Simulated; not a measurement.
Fitting the LDA energy curve of YbP

```
Yb P
1.0
     0.00000    2.77575    2.77575
     2.77575    0.00000    2.77575
     2.77575    2.77575    0.00000
Yb P
1 1
Cartesian
  2.7757 2.7757 2.7757
  0.0000 0.0000 0.0000
```

The cell was scaled at fixed shape and fractions and run with an electronic-structure code, all-electron LAPW, scalar-relativistic; LDA, k mesh 8 × 8 × 8 on the cell of 2 atoms, fermi-dirac occupations of 0.05 eV, collinear spin, ferromagnetic start, no spin-orbit coupling. Energies are those that the program minimises, any entropy of the smearing included. For a metal such a mesh isn't converged to the digits shown. The moments vanished. Plain semilocal runs treat an open f shell poorly.

| V (Å³/atom) | energy over the lowest row (meV/atom) |
| --- | --- |
| 20.1034 | 0.00 |
| 20.5311 | ? |
| 20.9588 | 5.42 |
| 21.3866 | 14.00 |
| 21.8143 | 25.97 |
| 22.2420 | 40.99 |
| 22.6698 | 58.77 |

Fit the third-order Birch-Murnaghan form, give V0, B0 and B′, and predict the energy left open.

With y = (V0/V)^(2/3), E = E0 + (9 V0 B0/16) [(y - 1)³ B′ + (y - 1)² (6 - 4y)]. Least squares through the rows shown give V0 = 20.2562 Å³/atom, E0 = -0.29 meV, B0 = 79.50 GPa (1 eV/Å³ = 160.218 GPa) and B′ = 4.02, with a largest miss of 0.01 meV. At V = 20.5311 the form with these constants gives 0.61 meV; the run gave 0.63 meV an atom.

Time and hardware: the LDA equation of state behind this (2 atoms in its input) took 88 s of wall time on 2 threads of Intel Xeon 6975P-C (Granite Rapids). The host was shared with other jobs. The program was a development build.
